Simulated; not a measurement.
YN: rattling a relaxed structure

It was relaxed at this level from a cell as deposited in COD.

These are results of DFT PBE, scalar-relativistic, plane waves, PAW, not measurements. Settings: cutoff 420 eV, Γ-centred mesh 12×12×12 on the computed 2-atom cell, Gaussian smearing of 0.01 eV; no spin polarisation.

The cell below (2 atoms, space group Fm-3m (No. 225)) is relaxed within its symmetry.

```yaml
crystal:
  lattice:
    - [0.00000, 2.45293, 2.45293]
    - [2.45293, 0.00000, 2.45293]
    - [2.45293, 2.45293, 0.00000]
  atoms:
    - { symbol: Y, position: [0.00000, 0.00000, 0.00000] }
    - { symbol: N, position: [0.50000, 0.50000, 0.50000] }
```

For the test a repeat of it with 8 atoms (edges 3.47, 6.01, 6.01 Å) was strained at random (σ = 1.5 % a component), the atoms were moved at random (σ = 0.05 Å), and all was relaxed again on a coarse 6×4×4 mesh (in the run’s order of axes) with 0.20 eV smearing, with no symmetry imposed.

Question: Does it come back?

Answer: It returns, within 1 meV/atom of the unmoved cell on that mesh and with the same symmetry when read at 0.1 Å. So it is stable against the distortions that fit this cell and that this random move excites. Modes that don't fit the cell aren't tested.

Wall times, where recorded: PBE single point (8 atoms), 12 s; PBE cell relaxation (2 runs, 2 to 8 atoms), 24 s to 5.4 min each. They ran on one thread of AMD EPYC 7571. Each time covers all that its run computed. The hosts were shared, so the times are rough. The program was a development build.
